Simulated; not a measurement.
LaThN₂

Computed with an electronic-structure code (plane waves, PAW, 420 eV cutoff): PBE, scalar-relativistic, no spin polarisation, Γ-centred 3×3×6 mesh, 0.05 eV Gaussian smearing; PAW files: the program's generated set soft_2.

```cif
data_structure
_symmetry_space_group_name_H-M 'P 1'
_symmetry_Int_Tables_number 1
_cell_length_a 12.8542
_cell_length_b 12.8542
_cell_length_c 6.4271
_cell_angle_alpha 33.471
_cell_angle_beta 33.471
_cell_angle_gamma 33.471
_cell_volume 287.68
loop_
_atom_site_label
_atom_site_type_symbol
_atom_site_fract_x
_atom_site_fract_y
_atom_site_fract_z
_atom_site_occupancy
La1 La 0.00000 0.00000 0.00000 1
N1 N 0.37915 0.37915 0.75829 1
N2 N 0.12085 0.12085 0.24171 1
Th1 Th 0.25000 0.25000 0.50000 1
La2 La 0.00000 0.50000 0.00000 1
N3 N 0.37915 0.87915 0.75829 1
N4 N 0.12085 0.62085 0.24171 1
Th2 Th 0.25000 0.75000 0.50000 1
La3 La 0.50000 0.00000 0.00000 1
N5 N 0.87915 0.37915 0.75829 1
N6 N 0.62085 0.12085 0.24171 1
Th3 Th 0.75000 0.25000 0.50000 1
La4 La 0.50000 0.50000 0.00000 1
N7 N 0.87915 0.87915 0.75829 1
N8 N 0.62085 0.62085 0.24171 1
Th4 Th 0.75000 0.75000 0.50000 1
```

The chain of runs began from a structure of the Materials Project database, expanded in volume; all values here are this work's own. Such entries can be computed or ordered models and not known phases.

The cell above (space group R-3m at a tolerance of 0.05 Å) comes from a relaxation within its symmetry on a finer mesh. All atoms were then moved at random (spread 0.10 Å) and the cell was relaxed without symmetry at fixed volume.

Question: Is the structure a local minimum under this test?

Answer: It returns: the energy ends within 0.1 meV/atom of the undisturbed cell and space group R-3m is found again (tolerance 0.05 Å). The test covers only distortions that fit this cell.

No spin–orbit coupling, a notable omission for heavy elements. The k-mesh is coarse, so small energy differences aren't converged.

Wall-clock times with 16 atoms in the input, where recorded: PBE single point, 24 s; PBE fixed-volume relaxation, 5 min. They ran on 2 threads of Intel Xeon Platinum 8488C (Sapphire Rapids). Launch command: `dft run input.yaml --threads 2 --pin off --max-ram 2662MiB --backend cpu --events-out ev --progress --plain --runs-dir out`. This isn't a like-for-like benchmark. The hosts were shared, and the program was a development build.
